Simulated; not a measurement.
Runs of the program on TiAl. It takes space group Pm-3m (No. 221, cubic). The conventional cell has a = 3.179 Å, b = 3.179 Å, c = 3.179 Å, α = 90.00°, β = 90.00°, γ = 90.00°. Around Ti (site symmetry m-3m) lie 8 Al at 2.75 Å. Al (site symmetry m-3m) is surrounded by 8 Ti at 2.75 Å. The cell comes from a database or a generator and needn't be the stable form of this composition.

| task | level | cutoff (eV) | pressure (GPa) | V0 of scaled cells (Å³/atom) | B0 (GPa) |
| --- | --- | --- | --- | --- | --- |
| band structure | LDA | 205 | -5.8 | - | - |
| band structure | PBEsol | 205 | (a) | - | - |
| equation of state | r2SCAN | - | - | 15.98 | 120 |
| equation of state | LDA | - | - | (b) | 125 |
| equation of state | PBEsol | - | - | 15.73 | 118 |

Alike in all rows: potentials or basis all-electron LAPW, scalar-relativistic; no spin polarisation; cell as given; k mesh 8 × 8 × 8; smearing fermi-dirac 0.05 eV; basis error allowed 0.001 eV/atom.

Problem. Estimate the missing entries.

Solution. (a) -2.4; (b) 15.25.

Runs at the PBE level aren't shown here.

Cost: 5 timed runs behind this (inputs of 2 atoms) took 18 s to 2.4 min of wall time each (median 99 s), on one thread of Intel Xeon at 2.5 GHz (Skylake/Cascade Lake). Among them: PBEsol band structure, 18 s; r2SCAN equation of state, 2.4 min. This isn't a like-for-like benchmark. The hosts were shared with other jobs. The program was a development build.
